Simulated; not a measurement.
The following input was run with an electronic-structure code.

```yaml
crystal:
  lattice:
    - [3.0950015819, 0.0, 0.0]
    - [-1.547500791, 2.6803499947, 0.0]
    - [0.0, 0.0, 39.1719183173]
  atoms:
    - { symbol: Si, position: [0.0, 0.0, 0.012764246] }
    - { symbol: C, position: [0.6666666667, 0.3333333333, 0.0289659998] }
    - { symbol: Si, position: [0.6666666667, 0.3333333333, 0.0774225344] }
    - { symbol: C, position: [0.3333333333, 0.6666666667, 0.0935108867] }
    - { symbol: Si, position: [0.3333333333, 0.6666666667, 0.1419696511] }
    - { symbol: C, position: [0.0, 0.0, 0.1580117522] }
    - { symbol: Si, position: [0.0, 0.0, 0.2066093729] }
    - { symbol: C, position: [0.3333333333, 0.6666666667, 0.2228111268] }
    - { symbol: Si, position: [0.3333333333, 0.6666666667, 0.2712676613] }
    - { symbol: C, position: [0.6666666667, 0.3333333333, 0.2873560137] }
    - { symbol: Si, position: [0.6666666667, 0.3333333333, 0.335814778] }
    - { symbol: C, position: [0.0, 0.0, 0.3518568791] }
    - { symbol: Si, position: [0.0, 0.0, 0.4004544999] }
    - { symbol: C, position: [0.6666666667, 0.3333333333, 0.4166562537] }
    - { symbol: Si, position: [0.6666666667, 0.3333333333, 0.4651127883] }
    - { symbol: C, position: [0.3333333333, 0.6666666667, 0.4812011406] }
    - { symbol: Si, position: [0.3333333333, 0.6666666667, 0.529659905] }
    - { symbol: C, position: [0.0, 0.0, 0.5457020061] }
    - { symbol: Si, position: [0.0, 0.0, 0.5942996268] }
    - { symbol: C, position: [0.3333333333, 0.6666666667, 0.6105013807] }
    - { symbol: Si, position: [0.3333333333, 0.6666666667, 0.6589579152] }
    - { symbol: C, position: [0.6666666667, 0.3333333333, 0.6750462676] }
    - { symbol: Si, position: [0.6666666667, 0.3333333333, 0.723505032] }
    - { symbol: C, position: [0.0, 0.0, 0.739547133] }
    - { symbol: C, position: [0.0, 0.0, 0.7793715804] }
    - { symbol: W, position: [-0.3333333333, -0.6666666667, 0.815021805] }
    - { symbol: C, position: [0.0, 0.0, 0.8506720296] }
    - { symbol: W, position: [-0.3333333333, -0.6666666667, 0.8863222542] }
    - { symbol: C, position: [0.0, 0.0, 0.9219724788] }
    - { symbol: W, position: [-0.3333333333, -0.6666666667, 0.9576227034] }
basis:
  ecutwfc: 420
kpoints:
  mp_grid: { grid: [12, 12, 1] }
hamiltonian:
  xc: pbe
scf:
  occupations: { method: gaussian, width: 0.1 }
output:
  forces: true
  stress: true
  eigenvalues: true
  populations: true
  write_density: true
  write_potential: true
  elf: true
  volumetric_format: npy
relax:
  adjacent_minimum: "off"
  f_tol: 0.02
  max_steps: 70
  cell: { fix: [a, b, gamma, alpha, beta], stress_tol: 0.15 }
```

Launched with
```bash
dft run input.yaml --threads 8 --pin off --max-ram 20480MiB --backend cpu --events-out ev --progress --plain --runs-dir out
```

These are results of DFT PBE, scalar-relativistic, plane waves, PAW, not measurements.

Part of what the program printed, abridged (final results; tables in files aren't shown):

```
SCF 7 converged in 9 iterations: F = -42550.485816 eV  dr2 = 2.53e-9
SCF converged after 9 iterations
Free energy (F): -42550.485816 eV
Harris-Foulkes:  -42550.485816 eV  (|F-HF|=2.48e-9)
Internal energy: -42550.462706 eV  (E = F + TS)
E sigma→0 (E₀):  -42550.474261 eV
Entropy (-TS):   -0.023110 eV (-0.770 meV/atom)
Fermi energy:    12.408906 eV
--- Per-component energies (eV) ---
  E_band       = -136.223844
  E_kinetic    = 3223.211381
  E_local      = -36727.071408  (includes V_loc(G=0)·N_el)
  E_nonlocal   = 697.960946
  E_hartree    = 17684.937349
  E_xc         = -2204.210066
  E_vxc        = -2198.688017  (∫ρ·V_xc dr)
  E_paw        = -33326.564439  (= ΣΔE_a)
  E_vpaw       = -501.522910  (= ΣTr[D̂ρ^β])
  E_aug_tail   = -0.000007  (compensation charges beyond the density's cutoff)
  E_ewald      = 8101.273538
  E_smearing   = -0.023110  (= −TS)
--- Forces (eV/Å), atoms counted from 1 ---
  atom   1  Si     0.00000000     0.00000000     0.00429659
  atom   2  C      0.00000000     0.00000000    -0.00859932
  atom   3  Si     0.00000000     0.00000000     0.00627797
  atom   4  C      0.00000000     0.00000000    -0.00289090
  atom   5  Si     0.00000000     0.00000000     0.00219852
  atom   6  C      0.00000000     0.00000000    -0.00095343
  atom   7  Si     0.00000000     0.00000000     0.00032826
  atom   8  C      0.00000000     0.00000000     0.00017577
  atom   9  Si     0.00000000     0.00000000    -0.00100634
  atom  10  C      0.00000000     0.00000000     0.00112797
  atom  11  Si     0.00000000     0.00000000    -0.00144870
  atom  12  C      0.00000000     0.00000000     0.00113079
  atom  13  Si     0.00000000     0.00000000    -0.00093935
  atom  14  C      0.00000000     0.00000000     0.00078770
  atom  15  Si     0.00000000     0.00000000    -0.00040099
  atom  16  C      0.00000000     0.00000000     0.00016094
  atom  17  Si     0.00000000     0.00000000     0.00036933
  atom  18  C      0.00000000     0.00000000    -0.00040195
  atom  19  Si     0.00000000     0.00000000     0.00076260
  atom  20  C      0.00000000     0.00000000    -0.00012498
  atom  21  Si     0.00000000     0.00000000     0.00431045
  atom  22  C      0.00000000     0.00000000     0.01290183
  atom  23  Si     0.00000000     0.00000000    -0.01988226
  atom  24  C      0.00000000     0.00000000     0.00416973
  atom  25  C      0.00000000     0.00000000     0.00014954
  atom  26  W      0.00000000     0.00000000    -0.00143849
  atom  27  C      0.00000000     0.00000000    -0.00105670
  atom  28  W      0.00000000     0.00000000    -0.00023710
  atom  29  C      0.00000000     0.00000000     0.00065583
  atom  30  W      0.00000000     0.00000000    -0.00041649
--- Stress (GPa, compression-positive) ---
       -6.363405       0.000000       0.000000
        0.000000      -6.363405       0.000000
        0.000000       0.000000      -0.066806
  P = ⅓ Tr σ = -4.2645 GPa (-42.645 kbar)
--- Band table (eV; the first three rows and the last of 19) ---
  k-point 0: bands = ["-62.2370", "-62.0135", "-61.4245", "-26.8163", "-26.2616", "-26.1946", "-26.1946", "-26.0472", "-26.0472", "-25.6522", "-25.4537", "-25.4537", "-4.8491", "-4.4661", "-4.1483", "-3.8594", "-3.6427", "-3.4112", "-3.1270", "-2.7516", "-2.3329", "-1.8919", "-1.4443", "-1.0718", "-0.8575", "0.4024", "1.8642", "2.2851", "2.9062", "3.6840", "4.0729", "5.0085", "5.2141", "6.3067", "6.5257", "7.6210", "7.8371", "8.5171", "8.7569", "8.7569", "9.0853", "9.0853", "9.3309", "9.3642", "9.3642", "9.4418", "9.4418", "9.7241", "9.7241", "9.8296", "9.8296", "9.8890", "9.8890", "10.0991", "10.0993", "10.0993", "10.2765", "10.2765", "10.3997", "10.3997", "10.5706", "10.5706", "10.7848", " ...
  k-point 1: bands = ["-62.2354", "-62.0119", "-61.4228", "-26.8113", "-26.2571", "-26.2232", "-26.2014", "-26.0761", "-26.0540", "-25.6478", "-25.4832", "-25.4605", "-4.7306", "-4.3480", "-4.0304", "-3.7416", "-3.5266", "-3.2983", "-3.0146", "-2.6404", "-2.2221", "-1.7841", "-1.3356", "-0.9448", "-0.7535", "0.4999", "1.9543", "2.3623", "3.0058", "3.7627", "4.1896", "5.0995", "5.2772", "6.3625", "6.5583", "7.6377", "7.8248", "8.3986", "8.4949", "8.6276", "8.7817", "8.8173", "8.9532", "9.0642", "9.1273", "9.2070", "9.2366", "9.3672", "9.3896", "9.5426", "9.5492", "9.5610", "9.6969", "9.7060", "9.7384", "9.8495", "9.9415", "10.0245", "10.0943", "10.1063", "10.2707", "10.3165", "10.4433", "10.5 ...
  k-point 2: bands = ["-62.2311", "-62.0074", "-61.4184", "-26.7977", "-26.3011", "-26.2445", "-26.2197", "-26.1544", "-26.0723", "-25.6360", "-25.5631", "-25.4792", "-4.3783", "-3.9970", "-3.6802", "-3.3921", "-3.1831", "-2.9652", "-2.6829", "-2.3122", "-1.8966", "-1.4678", "-1.0202", "-0.5853", "-0.4501", "0.7561", "2.1933", "2.5929", "3.2870", "3.9840", "4.4920", "5.3029", "5.4553", "6.4413", "6.5218", "7.1033", "7.3562", "7.4554", "7.6884", "7.7837", "7.9357", "8.0698", "8.1712", "8.2697", "8.4079", "8.4932", "8.5724", "8.6713", "8.7697", "8.9218", "8.9967", "9.0021", "9.1292", "9.1309", "9.3016", "9.3225", "9.4001", "9.4791", "9.5468", "9.5488", "9.7222", "9.8413", "9.9303", "10.1014",  ...
  k-point 18: bands = ["-62.2102", "-61.9862", "-61.3969", "-26.7319", "-26.4983", "-26.4738", "-26.3564", "-26.3244", "-26.1834", "-25.7716", "-25.7347", "-25.5774", "-0.8602", "-0.5632", "-0.4579", "-0.2868", "-0.1999", "-0.0064", "0.1670", "0.2507", "0.4437", "0.6173", "0.6929", "0.8762", "1.3906", "1.8932", "2.5856", "2.9319", "3.1327", "3.3116", "3.5834", "3.7392", "3.7685", "3.8713", "4.0240", "4.1793", "4.2590", "4.5063", "4.5163", "4.6167", "4.6236", "4.9619", "5.1299", "5.5170", "5.5229", "5.6915", "5.8985", "5.9827", "6.1555", "6.3212", "6.4028", "6.4293", "6.6814", "7.1448", "7.1697", "7.2165", "7.3226", "7.5854", "7.7711", "7.8853", "8.1007", "8.2191", "8.3354", "8.4134", "8.4571 ...
--- Relaxed structure (6 steps of the walk, 6 accepted, 1 SCFs on fresh bases) ---
  F+E_penalty+E_count = -42550.48581604 eV   max|allowed force component| = 1.988e-2 eV/Å   (the final SCF, on the basis selected at the relaxed cell)
  cell:  # Å, volume = 321.5750 Å³
    - [3.09500158, 0.0, 0.0]
    - [-1.54750079, 2.68034999, 0.0]
    - [0.0, 0.0, 38.76411221]
  atoms:
    - { symbol: Si, position: [0.0, 0.0, 0.00861130] }
    - { symbol: C, position: [0.66666666, 0.33333333, 0.02518306] }
    - { symbol: Si, position: [0.66666666, 0.33333333, 0.07406573] }
    - { symbol: C, position: [0.33333333, 0.66666666, 0.08995711] }
    - { symbol: Si, position: [0.33333333, 0.66666666, 0.13922513] }
    - { symbol: C, position: [0.0, 0.0, 0.15519250] }
    - { symbol: Si, position: [0.0, 0.0, 0.20453656] }
    - { symbol: C, position: [0.33333333, 0.66666666, 0.22067706] }
    - { symbol: Si, position: [0.33333333, 0.66666666, 0.26989462] }
    - { symbol: C, position: [0.66666666, 0.33333333, 0.28591930] }
    - { symbol: Si, position: [0.66666666, 0.33333333, 0.33513445] }
    - { symbol: C, position: [0.0, 0.0, 0.35109855] }
    - { symbol: Si, position: [0.0, 0.0, 0.40043580] }
    - { symbol: C, position: [0.66666666, 0.33333333, 0.41657354] }
    - { symbol: Si, position: [0.66666666, 0.33333333, 0.46578835] }
    - { symbol: C, position: [0.33333333, 0.66666666, 0.48181431] }
    - { symbol: Si, position: [0.33333333, 0.66666666, 0.53102735] }
    - { symbol: C, position: [0.0, 0.0, 0.54699674] }
    - { symbol: Si, position: [0.0, 0.0, 0.59632892] }
    - { symbol: C, position: [0.33333333, 0.66666666, 0.61248243] }
    - { symbol: Si, position: [0.33333333, 0.66666666, 0.66167889] }
    - { symbol: C, position: [0.66666666, 0.33333333, 0.67773336] }
    - { symbol: Si, position: [0.66666666, 0.33333333, 0.72693229] }
    - { symbol: C, position: [0.0, 0.0, 0.74386707] }
    - { symbol: C, position: [0.0, 0.0, 0.78271984] }
    - { symbol: W, position: [-0.33333333, -0.66666666, 0.81425044] }
    - { symbol: C, position: [0.0, 0.0, 0.85249659] }
    - { symbol: W, position: [-0.33333333, -0.66666666, 0.88685938] }
    - { symbol: C, position: [0.0, 0.0, 0.92382090] }
    - { symbol: W, position: [-0.33333333, -0.66666666, 0.95868596] }
--- Löwdin populations: 30 sites ---
  site symbol q [e]
     0     Si      3.3472
     1      C      4.9341
     2     Si      2.9362
     3      C      4.9678
     4     Si      2.9415
     5      C      4.9813
     6     Si      2.9528
     7      C      4.9710
     8     Si      2.9540
     9      C      4.9682
    10     Si      2.9407
    11      C      4.9818
    12     Si      2.9531
    13      C      4.9709
    14     Si      2.9540
    15      C      4.9683
    16     Si      2.9407
    17      C      4.9817
    18     Si      2.9533
    19      C      4.9705
    20     Si      2.9526
    21      C      4.9740
    22     Si      2.9608
    23      C      4.6650
    24      C      4.4753
    25      W     13.1249
    26      C      4.7410
    27      W     13.1689
    28      C      4.6983
    29      W     13.4367
  spilling = 0.008225 (of n_electrons = 150.000000)
```

The relaxation met its thresholds.

The run took 41 s on 8 threads of AMD EPYC 9R45 96-Core Processor (Zen 5), on a shared host, peak memory 1.9 GiB.

Spin–orbit coupling is left out, which can shift energies with elements as heavy as these.